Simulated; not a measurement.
Computed with an electronic-structure code, DFT r2SCAN, scalar-relativistic, plane waves, PAW. All cells share a 500 eV cutoff and Γ-centred k meshes spaced at most 0.3 Å⁻¹ (0.19 for metals, 2π included).

These are static lattice energies at zero pressure. Larger cells and other orderings weren't all tried, so the list isn't exhaustive. No run is spin-polarised.

11 distinct structures were compared, and only named types are asked about.

Question: Which is lower for SiO2, the quartz or the anti-cuprite structure, and by how much?

Answer: The quartz structure, by 338 meV/atom. It takes 12.6 Å³/atom against 9.0.

Question: Which is lower for SiO2, the rutile or the anti-cuprite structure, and by how much?

Answer: The rutile structure, by 196 meV/atom. It takes 7.8 Å³/atom against 9.0.

Question: Which is lower for SiO2, the beta-cristobalite or the quartz structure, and by how much?

Answer: The quartz structure, by 25 meV/atom. It takes 12.6 Å³/atom against 16.9.

Cost: 19 of the runs behind this (r2SCAN cell relaxation; inputs of 2 to 12 atoms) took 5.1 s to 4 min of wall time each (median 48 s), on 1 to 4 threads of various AMD EPYC, Arm Neoverse and Intel Xeon processors (where recorded). Some hosts were shared, and the program was a development build.
